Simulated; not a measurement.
# SbAs: how the energy converges with the cutoff

SbAs, R3m, a = 4.065 Å, c = 11.150 Å. The structure is a Materials Project entry; whether it is the stable form wasn't checked. The program: PBE, PAW, cutoff varied, Γ-centred 12×12×12 mesh on 2 atoms, Gaussian smearing 0.10 eV; no spin polarisation. Single points at one geometry, the cutoff alone changed; ΔE is the energy at zero smearing over the run at 600 eV (runs within 0.3 meV/atom of it are left out). The runs up to 350 eV lie under the cutoff recommended for these PAW datasets.

```tsv
cutoff (eV)	ΔE (meV/atom)
200	7433.07
250	906.97
300	80.74
350	5.12
420	?
```

Task: Assume ΔE falls exponentially with the cutoff, fit y = ln ΔE against x, the cutoff in eV, to the other rows, and predict the missing value.

Result: y = 8.914, 6.810, 4.391, 1.633. Means x = 275.0, y = 5.4370; Σ(Δx)² = 12500, ΣΔxΔy = -606.5; the slope is their ratio. y = 18.78 − 0.04852 x, a factor of ten per 47 eV. At 420 eV this gives ΔE = 0.20 meV/atom. The run gave 1.12, a ratio of 0.18. Between neighbouring rows the decay runs from a factor of ten per 42 eV to one per 106 eV, so one exponential is only a rough guide. The fast fall gives way to a slow tail, so a fit to low cutoffs promises convergence too early.

Cost: 7 of the runs behind this (PBE single point; inputs of 2 atoms) took 3.1 to 14 s of wall time each (median 5.9 s), on 2 threads (processor not recorded). The program was a development build.
